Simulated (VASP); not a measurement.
Crystal: InAs.

```xyz
4
Lattice="4.3114 0.0000 0.0000 -2.1557 3.7338 0.0000 0.0000 0.0000 7.0888" Properties=species:S:1:pos:R:3 pbc="T T T"
In    0.0000    2.4892    0.0042
In    2.1557    1.2446    3.5486
As    0.0000    2.4892    2.6577
As    2.1557    1.2446    6.2021
```

Measurements of this composition are mostly on another form, of space group No. 216.

| Property | Result |
| --- | --- |
| Program | VASP 6.6.1 |
| Task | relaxation of cell and atoms |
| Functional | RPBE |
| Dispersion | D3(BJ) |
| Potentials or basis | VASP PAW PBE potentials, release 64 (In_d, As) |
| Cutoff | 600 eV |
| k mesh | 7 × 7 × 4 |
| Occupations | fermi-dirac, width 0.05 eV |
| Spin | no spin polarisation |

At the start: pressure -5.6 GPa; volume 28.53 Å³/atom.

Where does the relaxation end?

Over 8 steps the energy falls by 54.2 meV/atom and the volume is 25.72 Å³/atom (-9.8 %); space group P6_3mc (No. 186, to 0.05 Å).

Step by step:
```
step  energy change (eV)  largest force (eV/Å)  pressure (GPa)  volume (Å³)
   1              0.0000                0.0073           -5.61       114.11
   2             -0.1712                0.0207            3.39        98.41
   3             -0.2165                0.0143            0.00       102.89
   4             -0.2164                0.0145            0.15       102.68
   5             -0.2166                0.0139           -0.07       103.00
   6             -0.2166                0.0143           -0.03       102.94
   7             -0.2166                0.0095           -0.02       102.93
   8             -0.2167                0.0029            0.00       102.90
```

Final structure:
```
In As
1.0
     4.17295    0.00000    0.00000
    -2.08647    3.61388    0.00000
     0.00000    0.00000    6.82318
In As
2 2
Direct
  0.33333 0.66667 0.00007
  0.66667 0.33333 0.50007
  0.33333 0.66667 0.37543
  0.66667 0.33333 0.87543
```

Caveat: the PAW data sets were made with another functional, which shifts forces and pressure a little.

The RPBE+D3(BJ) cell relaxation behind this (4 atoms in its input) took 5.1 min (wall time) on one MPI rank of AMD EPYC 9R45 (Zen 5). The command was `mpirun -np 1 vasp_std > vasp.out`. The host was shared with other jobs.
